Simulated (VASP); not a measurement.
Write the native input for VASP 6.6.1 that does the following.

```
Task                   : single point
Functional             : PBE
Potentials or basis    : VASP PAW PBE potentials, release 64 (H, Br)
Cutoff                 : 520 eV
k mesh                 : 6 × 6 × 4
Occupations            : gaussian, width 0.02 eV
Spin                   : no spin polarisation
Dipole correction      : no
Further INCAR settings : ALGO = Fast; EDIFF = 1e-06; NBANDS = 16
```

The structure of HBr lies in POSCAR:

```
HBr
1.0
    3.8226341706     -2.8611000025      0.0000000000
    3.8226341706      2.8611000025      0.0000000000
    0.0000000000      0.0000000000      5.4799909662
H Br
2 2
Direct
    0.9485791776      0.0514208224      0.6856871744
    0.0514208224      0.9485791776      0.1856871744
    0.7702377215      0.2297622785      0.4933128356
    0.2297622785      0.7702377215      0.9933128356
```

The cell comes from a database or a generator and needn't be the stable form of this composition.

One way to write it, as run:

INCAR

```
SYSTEM = HBr
PREC     = Accurate       ! precision mode
ENCUT    = 520            ! plane-wave cutoff, eV
EDIFF    = 1E-6           ! SCF threshold, eV
ISMEAR   = 0              ! smearing method
SIGMA    = 0.02           ! smearing width, eV
LREAL    = .FALSE.        ! projectors in reciprocal space
LASPH    = .TRUE.         ! aspherical terms in the spheres
NELM     = 60             ! most SCF steps
ALGO     = Fast           ! electronic algorithm
ISIF     = 2              ! what is computed and relaxed
LWAVE    = .FALSE.        ! write WAVECAR
LCHARG   = .FALSE.        ! write CHGCAR
GGA      = PE             ! functional
NBANDS   = 16             ! bands
```

KPOINTS

```
Automatic mesh
0
G
  6 6 4
  0 0 0
```

Potentials or basis: VASP PAW PBE potentials, release 64 (H, Br).

Run with:

```console
$ cat potpaw_PBE.64/H/POTCAR potpaw_PBE.64/Br/POTCAR > POTCAR
$ mpirun -np 1 vasp_std > vasp.out
```

It gave:

| Property | Result |
| --- | --- |
| Pressure | 0.0 GPa |
| Largest force | 0.009 eV/Å |
| Band gap on the k mesh | 4.98 eV, indirect (least direct gap 5.03 eV) |

Wall time 75 s on 1 thread of Intel(R) Xeon(R) Platinum 8488C (Sapphire Rapids), with other jobs on the host, peak memory 0.25 GiB.
